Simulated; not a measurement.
## SnSeS: the effect of functional

Crystal: SnSeS.

```
Sn Se S
1.0
     3.73497    0.00000    0.00000
    -1.86748    3.23458    0.00000
     0.00000    0.00000    6.32131
Sn Se S
1 1 1
Direct
  0.33333 0.66667 0.00765
  0.00000 0.00000 0.75771
  0.66667 0.33333 0.23464
```

The cell comes from a database or a generator and needn't be the stable form of this composition.

The cell isn't the ideal one: volume scaled by 0.98.

Alike in all runs:

```yaml
Program: an electronic-structure code
Task: single point
Potentials_or_basis: all-electron LAPW, scalar-relativistic
Cutoff: 241 eV (chosen from the basis error)
Basis_error_allowed: 0.002 eV/atom
k_mesh: 8 × 8 × 4
Occupations: fermi-dirac, width 0.05 eV
Spin: no spin polarisation
```

```tsv
functional	gap on the mesh (eV)	pressure (GPa)	largest force (eV/Å)
LDA	?	?	?
PBEsol	0.96	0.7	0.24
r2SCAN	1.34	1.4	0.19
```

Task: What does the run with functional LDA give?

Result: gap on the mesh 0.88 eV; pressure -1.0 GPa; largest force 0.12 eV/Å.

Caveats: spin-orbit coupling is left out, which moves the levels of the heavy elements; this functional lacks dispersion, which binds the layers, so the pressure and a relaxed spacing across them are unreliable (some runs).

A k mesh can miss the band edges.

Runs at the PBE level aren't shown here.

Wall-clock times with 3 atoms in the input: PBEsol single point, 18 s; LDA single point, 18 s; r2SCAN single point, 23 s. They ran on 2 threads of Arm Neoverse V2. Launch command: `dft run input.yaml --threads 2 --pin off --max-ram 6144MiB --backend cpu --events-out ev --progress --plain --runs-dir out`. Each time covers all that its run computed. The hosts were shared with other jobs. The program was a development build.
